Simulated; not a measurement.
Straining BaAu2

Method: DFT PBE, scalar-relativistic, plane waves, PAW. Settings: 420 eV cutoff, 12×12×10 k-mesh, Gaussian smearing of 0.10 eV, no spin polarisation.

Starting point, cell and atoms relaxed:

```xyz
3
Lattice="4.8796 0.0000 0.0000 -2.4398 4.2258 0.0000 0.0000 0.0000 4.2359" Properties=species:S:1:pos:R:3 pbc="T T T"
Ba    0.0000    0.0000    0.0000
Au    0.0000    2.8172    2.1179
Au    2.4398    1.4086    2.1179
```

Deformation: biaxial strain in the a-b plane, with the length and tilt of c and the atoms relaxed, all within the symmetry that the strain leaves. Energies are extrapolated to zero smearing. Stress is positive in compression, on the Cartesian axes of the cell above.

Spin–orbit coupling is left out, which can shift energies with elements as heavy as these.

| strain (%) | ΔE (meV/atom) | a (Å) | b (Å) | c (Å) | σxx (GPa) | σyy (GPa) | σzz (GPa) |
| --- | --- | --- | --- | --- | --- | --- | --- |
| -6.0 | ? | 4.587 | 4.587 | ? | ? | ? | ? |
| -4.0 | ? | 4.684 | 4.684 | ? | ? | ? | ? |
| -2.0 | 8.1 | 4.782 | 4.782 | 4.346 | 2.28 | 2.28 | 0.00 |
| +0.0 | 0.0 | 4.880 | 4.880 | 4.236 | -0.01 | -0.01 | 0.00 |
| +2.0 | 6.9 | 4.977 | 4.977 | 4.128 | -1.91 | -1.91 | 0.01 |
| +4.0 | 27.5 | 5.075 | 5.075 | 4.048 | -3.73 | -3.73 | 0.01 |
| +6.0 | 60.1 | 5.172 | 5.172 | 3.975 | -5.25 | -5.25 | 0.01 |

Task: Fill in the row at -6.0 %.

Result: ΔE 86.2 meV/atom; c 4.549 Å; σxx 8.93 GPa; σyy 8.93 GPa; σzz 0.00 GPa.

Task: Fill in the row at -4.0 %.

Result: ΔE 35.0 meV/atom; c 4.451 Å; σxx 5.18 GPa; σyy 5.18 GPa; σzz 0.00 GPa.

Wall-clock times with 3 atoms in the input, where recorded: PBE single point, 20 s; PBE cell relaxation (6 runs), 69 to 81 s each. They ran on one thread (processor not recorded). The times give a sense of scale, and aren't a controlled comparison. The program was a development build.
